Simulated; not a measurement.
input.yaml

```yaml
crystal:
  lattice:
    - [6.37, -2.125, 0.0]
    - [6.37, 2.125, 0.0]
    - [-1.23385, 0.0, 5.529]
  atoms:
    - { symbol: Bi, position: [0.156, 0.156, 0.321] }
    - { symbol: Bi, position: [0.844, 0.844, 0.679] }
    - { symbol: Bi, position: [0.576, 0.576, 0.796] }
    - { symbol: Bi, position: [0.424, 0.424, 0.204] }
    - { symbol: Pd, position: [0.226, 0.226, 0.82] }
    - { symbol: Pd, position: [0.774, 0.774, 0.18] }
basis:
  ecutwfc: 420
kpoints:
  mp_grid: { grid: [10, 10, 6] }
hamiltonian:
  xc: pbe
scf:
  occupations: { method: gaussian, width: 0.1 }
output:
  forces: true
  stress: true
  eigenvalues: true
  write_density: true
  write_potential: true
  elf: true
  volumetric_format: npy
relax:
  adjacent_minimum: "off"
  f_tol: 0.005
  max_steps: 80
  cell: { stress_tol: 0.05 }
```

Command:
```bash
dft run input.yaml --threads 1 --pin off --max-ram 2560MiB --backend cpu --events-out ev --progress --plain --runs-dir out
```

Level of theory: DFT PBE, scalar-relativistic, plane waves, PAW.

Part of what the program printed, abridged (final results; tables in files aren't shown):

```
SCF 7 converged in 6 iterations: F = -63533.339245 eV  dr2 = 2.08e-11
SCF converged after 6 iterations
Free energy (F): -63533.339245 eV
Harris-Foulkes:  -63533.339245 eV  (|F-HF|=3.64e-11)
Internal energy: -63533.326596 eV  (E = F + TS)
E sigma→0 (E₀):  -63533.332920 eV
Entropy (-TS):   -0.012649 eV (-2.108 meV/atom)
Fermi energy:    12.890218 eV
--- Per-component energies (eV) ---
  E_band       = -792.583944
  E_kinetic    = 2238.118743
  E_local      = -11641.854892  (includes V_loc(G=0)·N_el)
  E_nonlocal   = 2675.620257
  E_hartree    = 4371.701818
  E_xc         = -942.924010
  E_vxc        = -1000.895511  (∫ρ·V_xc dr)
  E_paw        = -50155.481711  (= ΣΔE_a)
  E_vpaw       = -1806.974721  (= ΣTr[D̂ρ^β])
  E_aug_tail   = -0.001358  (compensation charges beyond the density's cutoff)
  E_ewald      = -10078.505443
  E_smearing   = -0.012649  (= −TS)
--- Forces (eV/Å), atoms counted from 1 ---
  atom   1  Bi    -0.00044928     0.00000000    -0.00137915
  atom   2  Bi     0.00044928     0.00000000     0.00137915
  atom   3  Bi     0.00081036     0.00000000     0.00021141
  atom   4  Bi    -0.00081036     0.00000000    -0.00021141
  atom   5  Pd     0.00094773     0.00000000     0.00140438
  atom   6  Pd    -0.00094773     0.00000000    -0.00140438
--- Stress (GPa, compression-positive) ---
       -0.016662       0.000000       0.000367
        0.000000      -0.011606       0.000000
        0.000367       0.000000      -0.008267
  P = ⅓ Tr σ = -0.0122 GPa (-0.122 kbar)
--- Band table (eV; the first three rows and the last of 172) ---
  k-point 0: bands = ["-71.5945", "-71.5848", "-37.4025", "-37.3615", "-37.3331", "-37.3256", "-37.3086", "-37.3067", "-10.0390", "-10.0105", "-9.9960", "-9.9950", "-9.9940", "-9.9800", "-9.9718", "-9.9708", "-9.9505", "-9.9484", "-9.9323", "-9.8955", "-9.8894", "-9.8607", "-9.8513", "-9.8488", "-9.8431", "-9.8362", "-9.8284", "-9.8219", "0.0490", "2.4986", "2.7136", "2.7334", "7.9890", "8.4903", "8.5588", "8.7668", "9.0921", "9.1206", "9.8561", "10.3161", "10.4467", "10.5556", "10.7425", "10.7731", "11.0941", "11.6600", "12.7406", "13.0466", "13.2300", "15.1973", "15.3145", "15.5702", "16.0130", "16.3273", "16.8044", "17.1753", "17.6783", "19.1951"]
  k-point 1: bands = ["-71.5945", "-71.5848", "-37.4025", "-37.3615", "-37.3331", "-37.3256", "-37.3086", "-37.3067", "-10.0385", "-10.0116", "-9.9992", "-9.9939", "-9.9912", "-9.9764", "-9.9712", "-9.9707", "-9.9511", "-9.9496", "-9.9333", "-9.9018", "-9.8832", "-9.8649", "-9.8547", "-9.8446", "-9.8425", "-9.8324", "-9.8310", "-9.8210", "0.1675", "2.2244", "2.6221", "2.9165", "7.7196", "8.1616", "8.7541", "9.1543", "9.1767", "9.2477", "9.8130", "10.3218", "10.4678", "10.5796", "10.6258", "10.6787", "11.0246", "11.9631", "12.6389", "13.3445", "13.6316", "14.8346", "14.9812", "15.4263", "15.4532", "16.1311", "16.8258", "17.6491", "18.0265", "19.3114"]
  k-point 2: bands = ["-71.5945", "-71.5848", "-37.4025", "-37.3614", "-37.3331", "-37.3257", "-37.3086", "-37.3068", "-10.0371", "-10.0129", "-10.0026", "-9.9927", "-9.9855", "-9.9730", "-9.9719", "-9.9679", "-9.9563", "-9.9495", "-9.9325", "-9.9158", "-9.8708", "-9.8691", "-9.8512", "-9.8462", "-9.8415", "-9.8363", "-9.8288", "-9.8196", "0.5115", "1.6755", "2.4975", "3.1385", "7.4822", "8.0619", "8.7547", "8.7994", "9.2307", "9.7887", "9.8858", "10.2410", "10.3464", "10.4440", "10.6475", "10.8705", "11.4341", "12.5467", "12.8971", "13.6746", "13.9557", "14.1848", "14.5198", "14.8949", "14.9156", "16.0389", "16.4070", "18.1240", "18.8464", "19.3481"]
  k-point 171: bands = ["-71.5945", "-71.5848", "-37.4025", "-37.3614", "-37.3331", "-37.3258", "-37.3085", "-37.3068", "-10.0418", "-10.0089", "-10.0040", "-9.9959", "-9.9925", "-9.9727", "-9.9684", "-9.9661", "-9.9656", "-9.9442", "-9.9361", "-9.9099", "-9.8598", "-9.8591", "-9.8555", "-9.8538", "-9.8422", "-9.8384", "-9.8319", "-9.8124", "1.1557", "1.7785", "1.9263", "2.3065", "8.2697", "8.5680", "8.9032", "9.2184", "9.3286", "9.7875", "9.9426", "10.0594", "10.1804", "10.3688", "10.8102", "10.9700", "11.5257", "11.7584", "12.0312", "13.1549", "13.4600", "14.7643", "15.2605", "15.3245", "15.9611", "16.1565", "17.6083", "17.7117", "18.3743", "18.4837"]
--- Relaxed structure (6 steps of the walk, 6 accepted, 1 SCFs on fresh bases) ---
  F+E_penalty+E_count = -63533.33924455 eV   max|allowed force component| = 1.404e-3 eV/Å   (the final SCF, on the basis selected at the relaxed cell)
  cell:  # Å, volume = 157.2826 Å³
    - [6.45938895, -2.17081068, -0.03559515]
    - [6.45938895, 2.17081068, -0.03559515]
    - [-1.28206007, 0.0, 5.61544174]
  atoms:
    - { symbol: Bi, position: [0.15920590, 0.15920590, 0.31589547] }
    - { symbol: Bi, position: [0.84079409, 0.84079409, 0.68410452] }
    - { symbol: Bi, position: [0.57364931, 0.57364931, 0.79420311] }
    - { symbol: Bi, position: [0.42635068, 0.42635068, 0.20579688] }
    - { symbol: Pd, position: [0.22351539, 0.22351539, 0.83208751] }
    - { symbol: Pd, position: [0.77648460, 0.77648460, 0.16791248] }
```

The relaxation met its thresholds.

Time: 9.2 min on 1 thread of Arm Neoverse V2, on a shared host, peak memory 1.2 GiB.

Spin–orbit coupling is left out, which can shift energies with elements as heavy as these.